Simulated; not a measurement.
input.yaml

```yaml
crystal:
  lattice:
    - [3.2964028269, 0.0, 0.0]
    - [0.0, 3.2964028269, 0.0]
    - [0.0, 0.0, 3.2964028269]
  atoms:
    - { symbol: Mn, position: [0.5, 0.5, 0.5], spin: 4.64 }
    - { symbol: Hg, position: [0.0, 0.0, 0.0] }
basis:
  ecutwfc: 500
kpoints:
  mp_grid: { grid: [12, 12, 12] }
hamiltonian:
  xc: r2scan
scf:
  occupations: { method: gaussian, width: 0.1 }
output:
  forces: true
  stress: true
  eigenvalues: true
  populations: true
magnetization:
  spin_polarized: true
```

Launched with
```bash
dft run input.yaml --threads 1 --pin off --max-ram 2560MiB --backend cpu --events-out ev --progress --plain --runs-dir out
```

The calculation used an electronic-structure code, DFT r2SCAN, scalar-relativistic, plane waves, PAW.

Part of what the program printed, abridged:

```
Pseudopotentials: kind: paw
Pseudopotential: Mn, paw, valence charge 15, recommended cutoff 500 eV (meta_gga)
Pseudopotential: Hg, paw, valence charge 20, recommended cutoff 500 eV (meta_gga)
Functional definition: r2SCAN
Crystal: 2 atoms, lattice volume = 35.820 Å³
Basis set: ecut = 500 eV, 925 PW (Γ), exchange–correlation on 100×100×100 points (64 copies of the dense FFT grid, shifted against one another)
Bands: 24, of which v1, the nominal top of the filled ones, is band 18 counted from 1 (17 counted from 0)
Symmetry: 48 space group operations
Space group: Pm-3m (ITA 221), of the structure as read, at distance tolerance 3.3e-5 Å
Magnetic group: BNS 221.92 (UNI 1594), of the structure as read, at distance tolerance 3.3e-5 Å
k-points: 84 of 1728
Initial density: superposition of atomic densities (chi_scale 0.1, normalization cell)
Starting moments: Σ|m| = 4.64 μB on 1 of 2 sites
Initial wavefunctions: pseudopotential atomic-orbital guess
Functional: x = r2scan, c = r2scan; τ floored in thin density (d = 2e-4 eV/Å³)
SCF iter   1: F=—  HF=-17731.338442 eV  |F-HF|=—  |Δ(HF+E_count)|=         —  Δρ=2.79e-2 (↑2.79e-2 ↓2.76e-2) dr2=1.24e0  dr2_τ=1.83e-2  dr2_m=1.54e-2  M=4.302 μB ∫|m|=4.496 μB  β_m=1.00  ethr=3.10e-3  ⟨swp⟩=4.8  Hψ=14892  notcnv=0
Mixer restart at iter 1: flushing history
spin=Collinear: Kerker preconditioning applied to the charge; magnetization (m = ρ↑ − ρ↓) channel mixes plain (no charge-response kernel on spin).
SCF iter   2: F=—  HF=-17731.533367 eV  |F-HF|=—  |Δ(HF+E_count)|=   1.95e-1  Δρ=2.03e-2 (↑1.62e-2 ↓2.03e-2) dr2=6.17e-1  dr2_τ=3.28e-3  dr2_m=2.48e-3  M=4.213 μB ∫|m|=4.506 μB  β_m=1.00  ethr=3.10e-3  ⟨swp⟩=2.0  Hψ=6195  notcnv=0  defer=258  κ⁻¹=1.0e0(r=1)
SCF iter   3: F=—  HF=-17731.669284 eV  |F-HF|=—  |Δ(HF+E_count)|=   1.36e-1  Δρ=6.57e-3 (↑6.57e-3 ↓5.66e-3) dr2=6.05e-2  dr2_τ=5.24e-4  dr2_m=1.38e-3  M=4.134 μB ∫|m|=4.501 μB  β_m=1.00  ethr=1.76e-3  ⟨swp⟩=2.5  Hψ=6445  notcnv=0  defer=258  κ⁻¹=5.2e-2(r=2)
SCF iter   4: F=—  HF=-17731.670135 eV  |F-HF|=—  |Δ(HF+E_count)|=         —  Δρ=4.61e-3 (↑4.40e-3 ↓4.61e-3) dr2=2.01e-2  dr2_τ=4.06e-4  dr2_m=1.18e-4  M=4.128 μB ∫|m|=4.475 μB  β_m=1.00  ethr=1.73e-4  ⟨swp⟩=2.1  Hψ=6419  notcnv=0  defer=252
Mixer restart at iter 4: flushing history
SCF iter   5: F=—  HF=-17731.672863 eV  |F-HF|=—  |Δ(HF+E_count)|=   2.73e-3  Δρ=3.44e-3 (↑3.32e-3 ↓3.44e-3) dr2=1.28e-2  dr2_τ=2.10e-4  dr2_m=1.50e-5  M=4.134 μB ∫|m|=4.473 μB  β_m=1.00  ethr=5.73e-5  ⟨swp⟩=1.6  Hψ=4540  notcnv=0  defer=253  κ⁻¹=1.0e0(r=1)
SCF iter   6: F=—  HF=-17731.677437 eV  |F-HF|=—  |Δ(HF+E_count)|=   4.57e-3  Δρ=7.21e-4 (↑7.21e-4 ↓5.64e-4) dr2=4.47e-4  dr2_τ=1.19e-5  dr2_m=2.78e-5  M=4.148 μB ∫|m|=4.477 μB  β_m=1.00  ethr=3.67e-5  ⟨swp⟩=2.0  Hψ=7533  notcnv=0  defer=253  κ⁻¹=1.8e-2(r=2)
SCF iter   7: F=—  HF=-17731.677656 eV  |F-HF|=—  |Δ(HF+E_count)|=   2.19e-4  Δρ=6.19e-4 (↑6.19e-4 ↓5.54e-4) dr2=3.22e-4  dr2_τ=6.63e-6  dr2_m=2.87e-6  M=4.149 μB ∫|m|=4.481 μB  β_m=1.00  ethr=1.28e-6  ⟨swp⟩=2.4  Hψ=5906  notcnv=0  defer=253  κ⁻¹=5.6e-3(r=3)
SCF iter   8: F=—  HF=-17731.677853 eV  |F-HF|=—  |Δ(HF+E_count)|=   1.97e-4  Δρ=5.19e-4 (↑5.05e-4 ↓5.19e-4) dr2=2.65e-4  dr2_τ=4.69e-6  dr2_m=9.44e-7  M=4.150 μB ∫|m|=4.483 μB  β_m=1.00  ethr=9.19e-7  ⟨swp⟩=1.0  Hψ=4032  notcnv=0  defer=253  κ⁻¹=3.6e-4(r=4)
SCF iter   9: F=—  HF=-17731.678193 eV  |F-HF|=—  |Δ(HF+E_count)|=   3.40e-4  Δρ=1.66e-4 (↑1.56e-4 ↓1.66e-4) dr2=1.55e-5  dr2_τ=3.82e-7  dr2_m=4.15e-7  M=4.152 μB ∫|m|=4.485 μB  β_m=1.00  ethr=7.57e-7  ⟨swp⟩=2.0  Hψ=6914  notcnv=0  defer=253  κ⁻¹=4.7e-5(r=5)
SCF iter  10: F=—  HF=-17731.678206 eV  |F-HF|=—  |Δ(HF+E_count)|=   1.35e-5  Δρ=1.09e-4 (↑1.09e-4 ↓1.07e-4) dr2=7.06e-6  dr2_τ=1.84e-7  dr2_m=2.95e-8  M=4.152 μB ∫|m|=4.485 μB  β_m=1.00  ethr=4.44e-8  ⟨swp⟩=2.0  Hψ=5903  notcnv=0  defer=253  κ⁻¹=3.5e-5(r=6)
SCF iter  11: F=—  HF=-17731.678222 eV  |F-HF|=—  |Δ(HF+E_count)|=   1.60e-5  Δρ=5.14e-5 (↑5.14e-5 ↓4.61e-5) dr2=1.77e-6  dr2_τ=2.99e-8  dr2_m=6.33e-8  M=4.151 μB ∫|m|=4.485 μB  β_m=1.00  ethr=2.02e-8  ⟨swp⟩=2.0  Hψ=6802  notcnv=0  defer=253  κ⁻¹=1.2e-5(r=7)
SCF iter  12: F=—  HF=-17731.678225 eV  |F-HF|=—  |Δ(HF+E_count)|=   2.39e-6  Δρ=2.06e-5 (↑2.06e-5 ↓1.75e-5) dr2=3.17e-7  dr2_τ=5.64e-9  dr2_m=6.04e-9  M=4.151 μB ∫|m|=4.485 μB  β_m=1.00  ethr=5.06e-9  ⟨swp⟩=2.0  Hψ=5957  notcnv=0  defer=253  κ⁻¹=2.9e-6(r=8)
SCF iter  13: F=—  HF=-17731.678225 eV  |F-HF|=—  |Δ(HF+E_count)|=   3.90e-7  Δρ=1.06e-5 (↑1.03e-5 ↓1.06e-5) dr2=8.91e-8  dr2_τ=1.55e-9  dr2_m=1.21e-9  M=4.151 μB ∫|m|=4.485 μB  β_m=1.00  ethr=9.05e-10  ⟨swp⟩=2.0  Hψ=6119  notcnv=0  defer=253  κ⁻¹=1.1e-6(r=8)
SCF iter  14: F=—  HF=-17731.678225 eV  |F-HF|=—  |Δ(HF+E_count)|=   2.58e-7  Δρ=7.55e-6 (↑7.55e-6 ↓6.08e-6) dr2=4.22e-8  dr2_τ=2.58e-10  dr2_m=7.49e-10  M=4.151 μB ∫|m|=4.485 μB  β_m=1.00  ethr=2.55e-10  ⟨swp⟩=2.0  Hψ=6806  notcnv=0  defer=253  κ⁻¹=4.7e-6(r=8)
SCF iter  15: F=—  HF=-17731.678226 eV  |F-HF|=—  |Δ(HF+E_count)|=   7.58e-8  Δρ=2.12e-6 (↑2.12e-6 ↓2.04e-6) dr2=2.34e-9  dr2_τ=8.14e-11  dr2_m=1.63e-10  M=4.152 μB ∫|m|=4.485 μB  β_m=1.00  ethr=1.21e-10  ⟨swp⟩=2.1  Hψ=6289  notcnv=0  defer=253  κ⁻¹=2.0e-6(r=8)
SCF iter  16: F=-17731.678226 eV  HF=-17731.678226 eV  |F-HF|=2.74e-9  |Δ(HF+E_count)|=   1.11e-8  Δρ=1.27e-6 (↑9.47e-7 ↓1.27e-6) dr2=8.28e-10  dr2_τ=2.23e-11  dr2_m=3.60e-11  M=4.152 μB ∫|m|=4.485 μB  ethr=6.70e-12  ⟨swp⟩=5.4  Hψ=15134  notcnv=0
SCF 1 converged in 16 iterations: F = -17731.678226 eV  dr2 = 8.28e-10
the search or the solves at the SCF's close seem to have found levels that the self-consistency loop had missed (the run counts 1). By its estimate they hold under 1e-12 electrons; where the run keeps them, the occupations were computed again with them
this state was not tested for a lower state beside it, because the mixer in use, unlike msr1, does not test its closes by its own steps (another_mixer; see scf.mixing.algorithm and scf.lower_state_search)
SCF converged after 16 iterations
Magnetization: 4.1515 μB (19.5758 up, 15.4242 down)
Absolute magnetization: 4.4891 μB (∫|ρ↑−ρ↓|, with the PAW one-centre terms)
Spin contamination: 0.1944 ħ² per cell (⟨S²⟩ above its minimum at these occupations)
Per-site moments (μB) at R_I (Å): [(4.16703091, 1.17759204), (-0.03416567, 1.17759204)]
Free energy (F): -17731.678226 eV
Harris-Foulkes:  -17731.678226 eV  (|F-HF|=2.74e-9)
Internal energy: -17731.673505 eV  (E = F + TS)
E sigma→0 (E₀):  -17731.675865 eV
Entropy (-TS):   -0.004721 eV (-2.361 meV/atom)
Fermi energy:    16.788522 eV
--- Per-component energies (eV) ---
  E_band       = -627.589345
  E_kinetic    = 904.264195
  E_local      = -4209.764036  (includes V_loc(G=0)·N_el)
  E_nonlocal   = 324.334585
  E_hartree    = 1777.520506
  E_xc         = -316.893293
  E_vxc        = -450.210976  (∫ρ·V_xc dr)
  E_paw        = -11286.608354  (= ΣΔE_a)
  E_vpaw       = -782.573920  (= ΣTr[D̂ρ^β])
  E_aug_tail   = 0.000391  (compensation charges beyond the density's cutoff)
  E_vtau       = 31.320563  (kinetic-family band-sum trace: ∫τ·v_τ [+ j·A + Jᵃ·Aᵃ] dr)
  E_ewald      = -4924.095528
  E_core_change = -0.431971  (= ΣΔE_core)
  E_smearing   = -0.004721  (= −TS)
--- Forces (eV/Å), atoms counted from 1 ---
  atom   1  Mn     0.00000000     0.00000000     0.00000000
  atom   2  Hg     0.00000000     0.00000000     0.00000000
--- Stress (GPa, compression-positive) ---
        2.521922       0.000000       0.000000
        0.000000       2.521922       0.000000
        0.000000       0.000000       2.521922
  P = ⅓ Tr σ = 2.5219 GPa (25.219 kbar)
--- Band table (eV; the first three rows and the last of 168) ---
  k-point 0 ↑: bands = ["-101.4337", "-68.7940", "-49.2303", "-49.2303", "-49.2303", "-36.2730", "-36.2730", "-36.2730", "6.3609", "7.7957", "7.7957", "9.0266", "9.0266", "9.0266", "12.8287", "12.8287", "13.7082", "13.7082", "13.7082", "21.6101", "21.6101", "21.6101", "25.7485", "28.0442"]
  k-point 1 ↑: bands = ["-101.4336", "-68.7939", "-49.2313", "-49.2302", "-49.2302", "-36.2742", "-36.2730", "-36.2730", "6.4759", "7.8169", "7.8506", "9.0045", "9.0045", "9.0382", "12.8035", "12.8440", "13.6503", "13.6503", "13.6924", "20.6776", "21.8258", "21.8258", "26.2293", "28.0407"]
  k-point 2 ↑: bands = ["-101.4336", "-68.7938", "-49.2340", "-49.2300", "-49.2300", "-36.2775", "-36.2728", "-36.2728", "6.8010", "7.8759", "8.0229", "8.9442", "8.9442", "9.0702", "12.7331", "12.8782", "13.5016", "13.5016", "13.6486", "18.9124", "22.4419", "22.4419", "26.6195", "28.0306"]
  k-point 83 ↓: bands = ["-101.3935", "-63.0551", "-49.1889", "-49.1889", "-49.1889", "-30.5742", "-30.5742", "-30.5742", "8.0003", "8.0003", "8.0003", "9.7532", "9.7532", "15.0351", "15.0351", "15.0351", "16.9735", "19.3969", "19.3969", "22.5984", "22.5984", "22.5984", "22.7466", "22.7466"]
--- Löwdin populations: 2 sites ---
  site symbol q [e]    m [muB]
     0     Mn     14.7184     4.2968
     1     Hg     19.3882     0.0194
  spilling = 0.025526 (of n_electrons = 35.000000)
```

The run converged.

The run took 37 s on 1 thread of Arm Neoverse V1, on a shared host, peak memory 0.49 GiB.

The state reached may not be the lowest one. Spin-orbit coupling is left out, which matters for the bands of heavy elements. Only parallel moments were tried here.